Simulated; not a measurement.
How much do the gradients of AlN with Cr replacing Al depend on the method?

Cell: a supercell of AlN (wurtzite type, P6_3mc) built from a structure deposited in the COD, with the ions relaxed around the defect (PBE).

```yaml
crystal:
  lattice:
    - [9.33900, 0.00000, 0.00000]
    - [-3.11300, 5.39187, 0.00000]
    - [0.00000, 0.00000, 9.96200]
  atoms:
    - { symbol: Cr, position: [0.11103, 0.33619, 0.99518] }
    - { symbol: Al, position: [0.11131, 0.33425, 0.50053] }
    - { symbol: Al, position: [0.11022, 0.83494, 0.00117] }
    - { symbol: Al, position: [0.11110, 0.83354, 0.49897] }
    - { symbol: Al, position: [0.44472, 0.33336, 0.00020] }
    - { symbol: Al, position: [0.44489, 0.33378, 0.49951] }
    - { symbol: Al, position: [0.44777, 0.83739, 0.00045] }
    - { symbol: Al, position: [0.44518, 0.83393, 0.49958] }
    - { symbol: Al, position: [0.77752, 0.33304, 0.00035] }
    - { symbol: Al, position: [0.77795, 0.33330, 0.49957] }
    - { symbol: Al, position: [0.77631, 0.82846, 0.00046] }
    - { symbol: Al, position: [0.77788, 0.83263, 0.49939] }
    - { symbol: Al, position: [0.22246, 0.16766, 0.24958] }
    - { symbol: Al, position: [0.22295, 0.16565, 0.74833] }
    - { symbol: Al, position: [0.22361, 0.66938, 0.24951] }
    - { symbol: Al, position: [0.22406, 0.67084, 0.74935] }
    - { symbol: Al, position: [0.55611, 0.16760, 0.25003] }
    - { symbol: Al, position: [0.55611, 0.16715, 0.75015] }
    - { symbol: Al, position: [0.55542, 0.66648, 0.24999] }
    - { symbol: Al, position: [0.55576, 0.66624, 0.75001] }
    - { symbol: Al, position: [0.88824, 0.16536, 0.24942] }
    - { symbol: Al, position: [0.88692, 0.16382, 0.74897] }
    - { symbol: Al, position: [0.88916, 0.66650, 0.25015] }
    - { symbol: Al, position: [0.88918, 0.66593, 0.74958] }
    - { symbol: N, position: [0.11118, 0.33540, 0.19204] }
    - { symbol: N, position: [0.11125, 0.33438, 0.69331] }
    - { symbol: N, position: [0.11134, 0.83448, 0.19162] }
    - { symbol: N, position: [0.11083, 0.83318, 0.68945] }
    - { symbol: N, position: [0.44445, 0.33328, 0.19108] }
    - { symbol: N, position: [0.44490, 0.33330, 0.69015] }
    - { symbol: N, position: [0.44573, 0.83496, 0.19127] }
    - { symbol: N, position: [0.44571, 0.83412, 0.69024] }
    - { symbol: N, position: [0.77818, 0.33348, 0.19111] }
    - { symbol: N, position: [0.77795, 0.33309, 0.69022] }
    - { symbol: N, position: [0.77744, 0.83186, 0.19126] }
    - { symbol: N, position: [0.77771, 0.83147, 0.68997] }
    - { symbol: N, position: [0.22223, 0.16773, 0.44101] }
    - { symbol: N, position: [0.22448, 0.16210, 0.93866] }
    - { symbol: N, position: [0.22267, 0.66710, 0.44091] }
    - { symbol: N, position: [0.22937, 0.68404, 0.93988] }
    - { symbol: N, position: [0.55587, 0.16711, 0.44066] }
    - { symbol: N, position: [0.55752, 0.16994, 0.94081] }
    - { symbol: N, position: [0.55577, 0.66679, 0.44062] }
    - { symbol: N, position: [0.55453, 0.66464, 0.94079] }
    - { symbol: N, position: [0.88938, 0.16664, 0.44097] }
    - { symbol: N, position: [0.87905, 0.15492, 0.93932] }
    - { symbol: N, position: [0.88903, 0.66630, 0.44058] }
    - { symbol: N, position: [0.88927, 0.66511, 0.94061] }
```

Atoms are numbered from 1 in the order listed; like atoms form one site, named after its first atom.

First run. Method: Kohn–Sham DFT, PBE, plane waves and PAW, scalar-relativistic, collinear spin, 420 eV cutoff, Γ-centred 3×4×2 k-points, Fermi–Dirac smearing 0.01 eV. Start moments as typed (μB): 3 on each Cr, none on the rest.

```json
{"site": "Cr", "atom": "1", "V_zz (10²¹ V/m²)": "7.33", "η": "0.74", "m (μB)": "2.18"}
{"site": "Al3", "atom": "3", "V_zz (10²¹ V/m²)": "-0.70", "η": "0.38", "m (μB)": "0.01"}
{"site": "Al5", "atom": "5", "V_zz (10²¹ V/m²)": "0.45", "η": "0.87", "m (μB)": "0.00"}
{"site": "Al7", "atom": "7", "V_zz (10²¹ V/m²)": "0.53", "η": "0.88", "m (μB)": "0.00"}
{"site": "Al11", "atom": "11", "V_zz (10²¹ V/m²)": "0.53", "η": "0.92", "m (μB)": "0.00"}
{"site": "Al14", "atom": "14", "V_zz (10²¹ V/m²)": "0.68", "η": "0.31", "m (μB)": "0.00"}
{"site": "Al15", "atom": "15", "V_zz (10²¹ V/m²)": "0.66", "η": "0.20", "m (μB)": "0.00"}
{"site": "Al16", "atom": "16", "V_zz (10²¹ V/m²)": "0.62", "η": "0.49", "m (μB)": "0.00"}
{"site": "Al21", "atom": "21", "V_zz (10²¹ V/m²)": "0.66", "η": "0.29", "m (μB)": "0.00"}
{"site": "N25", "atom": "25", "V_zz (10²¹ V/m²)": "1.33", "η": "0.30", "m (μB)": "-0.01"}
{"site": "N38", "atom": "38", "V_zz (10²¹ V/m²)": "1.11", "η": "0.65", "m (μB)": "0.00"}
{"site": "N40", "atom": "40", "V_zz (10²¹ V/m²)": "-0.91", "η": "0.37", "m (μB)": "0.01"}
{"site": "N46", "atom": "46", "V_zz (10²¹ V/m²)": "-0.88", "η": "0.69", "m (μB)": "0.01"}
{"site": "N48", "atom": "48", "V_zz (10²¹ V/m²)": "-0.14", "η": "0.06", "m (μB)": "0.00"}
```

Second run. The same atoms and settings, except that a Hubbard term is added (U = 3.5 eV on Cr d).

Q: Given the first result, estimate the second.

A: 

| site | atom | V_zz | η | change of V_zz | m (μB) |
| --- | --- | --- | --- | --- | --- |
| Cr | 1 | 8.72 | 0.67 | +1.39 | 2.34 |
| Al3 | 3 | -0.66 | 0.57 | +0.04 | 0.00 |
| Al5 | 5 | 0.50 | 0.69 | +0.05 | 0.00 |
| Al7 | 7 | 0.56 | 0.88 | +0.03 | 0.00 |
| Al11 | 11 | 0.55 | 0.97 | +0.02 | 0.00 |
| Al14 | 14 | 0.62 | 0.36 | -0.06 | 0.00 |
| Al15 | 15 | 0.66 | 0.12 | 0.00 | 0.00 |
| Al16 | 16 | 0.56 | 0.55 | -0.06 | 0.00 |
| Al21 | 21 | 0.66 | 0.17 | 0.00 | 0.00 |
| N25 | 25 | 1.30 | 0.41 | -0.03 | -0.03 |
| N38 | 38 | 1.19 | 0.72 | +0.08 | -0.03 |
| N40 | 40 | -1.32 | 0.33 | -0.41 | -0.01 |
| N46 | 46 | -1.21 | 0.55 | -0.33 | -0.01 |
| N48 | 48 | -0.14 | 0.25 | 0.00 | 0.00 |

The largest change of V_zz along a kept axis is on Cr, from 7.33 to 8.72. In per cent, |V_zz| changes by +19 on Cr, -10 to +5 on Al, -2 to +46 on N (all sites that start above 0.5). Where |V_zz| stays above 0.1 and the axes keep their order, η moves most on Al3, from 0.38 to 0.57. On N37 (not in the table) the largest principal value lies along another axis in the second run, so the two V_zz can't be compared directly. The table leaves out 34 of the 48 sites, with |V_zz| up to 0.81; their tensors move by 0.06 at most along any direction. The statements above cover all sites. The absolute magnetisation of the cell goes from 3.2 to 3.4 μB.

The defect repeats with the cell of 48 atoms, so it feels its images: sites between two images don't show the values beside a lone defect, and zeros or small values of η there can come from the images' arrangement. Al and N carry a gradient in the pure host already, so the values there aren't the defect's effect alone.
For the first run: The centre was started off its lattice site, so that it could distort. With a gap of 0.1 eV on this mesh, small gradients can still move by 0.1 × 10²¹ V/m² or more as the k-mesh gets denser.
For the second run: The cell keeps the host's lattice, where the PBE+U pressure is 5 GPa.

Timing: of two timed runs behind this (inputs of 48 atoms), the shorter needed 7.6 min of wall time and the longer 11 min, on 4 threads of Arm Neoverse V2. Launch command: `dft run input.yaml --threads 4 --pin off --max-ram 10240MiB --backend cpu --events-out ev --progress --plain --runs-dir out`. The machines were shared with other jobs. The program was a development build.
